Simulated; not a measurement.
## Calculated with an electronic-structure code: CsAuBr3, single run

Run with:

```bash
dft run input.yaml --threads 1 --pin off --max-ram 2560MiB --backend cpu --events-out ev --progress --plain --runs-dir out
```

The input file (plane waves):

```yaml
crystal:
  lattice:
    - [0.0, 7.740454, 0.0]
    - [7.740454, 0.0, 0.0]
    - [3.870227, 3.870227, -5.64029]
  atoms:
    - { symbol: Au, position: [0.0, 0.0, 0.0] }
    - { symbol: Au, position: [0.5, 0.5, 0.0] }
    - { symbol: Br, position: [0.222, 0.222, 0.0] }
    - { symbol: Br, position: [0.222, 0.778, 0.0] }
    - { symbol: Br, position: [0.778, 0.778, 0.0] }
    - { symbol: Br, position: [0.778, 0.222, 0.0] }
    - { symbol: Br, position: [0.7122, 0.7122, 0.5756] }
    - { symbol: Br, position: [0.2878, 0.2878, 0.4244] }
    - { symbol: Cs, position: [0.75, 0.25, 0.5] }
    - { symbol: Cs, position: [0.25, 0.75, 0.5] }
  symmetry: { tolerance: 0.0003 }
kpoints:
  mp_grid: { grid: [3, 3, 3], shift: [0, 0, 0] }
magnetization:
  spin_polarized: false
scf:
  occupations: { method: fermi_dirac }
hamiltonian:
  pseudopotentials: { kind: paw }
  xc: revpbe
basis:
  ecutwfc: 420
output:
  forces: true
  stress: true
  eigenvalues: true
  write_density: true
  write_potential: true
  elf: true
  volumetric_format: npy
```

Origin of the cell: a database entry, scaled a little.

The smearing width isn't typed, so it takes its default of 0.1 eV.

Output (shortened):

```
Pseudopotentials: kind: paw
Pseudopotential: Au, paw, valence charge 19, recommended cutoff 420 eV (normal), Au.paw
Pseudopotential: Br, paw, valence charge 7, recommended cutoff 420 eV (normal), Br.paw
Pseudopotential: Cs, paw, valence charge 9, recommended cutoff 420 eV (normal), Cs.paw
Functional definition: revPBE
  exchange = pbe_x(kappa = kappa, mu = beta*pi^2/3)
  correlation = pbe_c(beta = beta)
Crystal: 10 atoms, lattice volume = 337.936 Å³
Basis set: ecut = 420 eV, 6567 PW (Γ), exchange–correlation on 108×108×108 points (8 copies of the dense FFT grid, shifted against one another)
Bands: 59, of which v1, the nominal top of the filled ones, is band 49 counted from 1 (48 counted from 0)
Symmetry: 16 space group operations
Space group: I4/mmm (ITA 139), of the structure as read, at distance tolerance 2.1e-3 Å
[… 10 lines left out …]
Initial density: superposition of atomic densities (neutral atoms: chi_scale 0, normalization atom), corrected by the library's trained network
Functional: x = revpbe(κ = 1.245, μ = 0.219515), c = pbe(β = 0.066725)
SCF iter   1: F=—  HF=-54408.760467 eV  Δρ=1.84e-3  dr2=1.24e-2  defer=5
SCF iter   2: F=—  HF=-54408.770509 eV  Δρ=9.09e-4  dr2=3.50e-3  defer=7
SCF iter   3: F=—  HF=-54408.771568 eV  Δρ=4.20e-4  dr2=9.46e-4  defer=7
SCF iter   4: F=—  HF=-54408.771770 eV  Δρ=2.22e-4  dr2=2.70e-4  defer=7
SCF iter   5: F=—  HF=-54408.771816 eV  Δρ=8.10e-5  dr2=3.24e-5  defer=7
SCF iter   6: F=—  HF=-54408.771757 eV  Δρ=3.07e-5  dr2=4.92e-6  defer=7
SCF iter   7: F=—  HF=-54408.771764 eV  Δρ=1.20e-5  dr2=8.21e-7  defer=7
SCF iter   8: F=-54408.771764 eV  HF=-54408.771764 eV  Δρ=4.11e-6  dr2=8.29e-8
SCF 1 converged in 8 iterations: F = -54408.771764 eV  dr2 = 8.29e-8
SCF converged after 8 iterations
Free energy (F): -54408.771764 eV
Harris-Foulkes:  -54408.771764 eV  (|F-HF|=6.22e-8)
Internal energy: -54408.769613 eV  (E = F + TS)
E sigma→0 (E₀):  -54408.770689 eV
Entropy (-TS):   -0.002151 eV (-0.215 meV/atom)
Fermi energy:    5.002025 eV
--- Per-component energies (eV) ---
  E_band       = -1125.125950
  E_kinetic    = 2299.176424
  E_local      = -9643.603327  (includes V_loc(G=0)·N_el)
  E_nonlocal   = 626.520990
  E_hartree    = 3924.544124
  E_xc         = -2396.292783
  E_vxc        = -1424.493126  (∫ρ·V_xc dr)
  E_paw        = -43084.156045  (= ΣΔE_a)
  E_vpaw       = -831.812188  (= ΣTr[D̂ρ^β])
  E_aug_tail   = 0.002807  (compensation charges beyond the density's cutoff)
  E_ewald      = -6134.563863
  E_core_change = -0.397941  (= ΣΔE_core)
  E_smearing   = -0.002151  (= −TS)
  Σ components = -54408.771764   (vs F -54408.771764, Δ=0.00e0)
--- Forces (eV/Å), atoms counted from 1 ---
  atom   1  Au    -0.000000     0.000000     0.000000
  atom   2  Au     0.000000     0.000000     0.000000
  atom   3  Br     0.564581     0.564581     0.000000
  atom   4  Br    -0.564581     0.564581     0.000000
  atom   5  Br    -0.564581    -0.564581     0.000000
  atom   6  Br     0.564581    -0.564581     0.000000
  atom   7  Br     0.000000     0.000000     0.584668
  atom   8  Br     0.000000     0.000000    -0.584668
  atom   9  Cs     0.000000    -0.000000     0.000000
  atom  10  Cs     0.000000     0.000000    -0.000000
  max |Σ_I F_I| component: 2.22e-16 eV/Å
--- Stress (GPa, compression-positive) ---
        4.348357       0.000000       0.000000
        0.000000       4.348357       0.000000
        0.000000       0.000000       4.157606
  P = ⅓ Tr σ = 4.2848 GPa (42.848 kbar)
```

Caveats: forces of this functional can be a tenth off on datasets made under PBE; no spin-orbit coupling, though heavy elements are present.

It ran for 8 s of wall time on 1 CPU thread(s) of a shared host, from the program's own first density.
